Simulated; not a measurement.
**A run on SnAu$_{5}$ that went wrong**

Intended: SnAu$_{5}$, r2SCAN, plane waves and PAW. The input:

```yaml
crystal:
  lattice:
    - [2.5459997064, 1.4699336158, 4.77767]
    - [-2.5459997064, 1.4699336158, 4.77767]
    - [0.0, -2.9398672317, 4.77767]
  atoms:
    - { symbol: Sn, position: [0.0, 0.0, 0.0] }
    - { symbol: Au, position: [0.6693, 0.6693, 0.6693] }
    - { symbol: Au, position: [0.3307, 0.3307, 0.3307] }
    - { symbol: Au, position: [0.5, 0.17365, 0.82635] }
    - { symbol: Au, position: [0.82635, 0.5, 0.17365] }
    - { symbol: Au, position: [0.17365, 0.82635, 0.5] }
basis:
  ecutwfc: 500
kpoints:
  mp_grid: { grid: [12, 12, 12] }
hamiltonian:
  xc: r2scan
scf:
  occupations: { method: gaussian, width: 0.1 }
  max_iter: 3
output:
  forces: true
  stress: true
  eigenvalues: true
```

Command:

```bash
dft run input.yaml --threads 1 --pin off --max-ram 2560MiB --backend cpu --events-out ev --progress --plain --runs-dir out
```

The program printed (HF is the Harris–Foulkes energy, dr2 the density residual in eV):

```text
Pseudopotential: Sn, paw, valence charge 14, recommended cutoff 500 eV (meta_gga)
Pseudopotential: Au, paw, valence charge 19, recommended cutoff 500 eV (meta_gga)
Crystal: 6 atoms, lattice volume = 107.281 Å³
Basis set: ecut = 500 eV, 2711 PW (Γ), exchange–correlation on 180×180×180 points (64 copies of the dense FFT grid, shifted against one another)
Bands: 66, of which v1, the nominal top of the filled ones, is band 55 counted from 1 (54 counted from 0)
Symmetry: 6 space group operations
Space group: R32 (ITA 155), of the structure as read, at distance tolerance 4.8e-5 Å
k-points: 189 of 1728 (time reversal used)
PAW frozen core: Sn, regenerated for the run's functional (the file was generated under x = pbe(κ = 0.804, μ = 0.2195), c = pbe(β = 0.0667))
PAW frozen core: Au, regenerated for the run's functional (the file was generated under x = pbe(κ = 0.804, μ = 0.2195), c = pbe(β = 0.0667))
Initial density: superposition of atomic densities, corrected by the library's trained network
SCF iter   1: HF=-71856.219143 eV  Δρ=1.41e-2  dr2=2.49e-1  dr2_τ=2.11e-2
SCF iter   2: HF=-71856.182629 eV  Δρ=5.62e-3  dr2=4.07e-2  dr2_τ=5.74e-3
SCF iter   3: HF=-71856.181313 eV  Δρ=1.90e-3  dr2=3.93e-3  dr2_τ=1.44e-4
Error: did not converge after 3 iterations: dr2 = 3.93e-3 (threshold 1.00e-7), under the density mixer `msr1`, which `scf.mixing.algorithm: auto` chose by the deck's other keys (type `scf.mixing.algorithm: msr1` to keep it); raise `scf.max_iter`, which need not help a stalled SCF …
```

Task: What is wrong, and how is it cured?

Result: The fault is too few SCF iterations allowed. The limit came before the density residual met its threshold. The cure is a higher or no limit.

The change to the input:

```diff
 scf:
-  max_iter: 3
```

Result of the mended run: a pressure of 4.03 GPa, a largest force of 0.107 eV/Å, no gap.

The mended run took 9.6 min on 1 thread of AMD EPYC (Zen 3), with other jobs on the host, peak memory 1.5 GiB.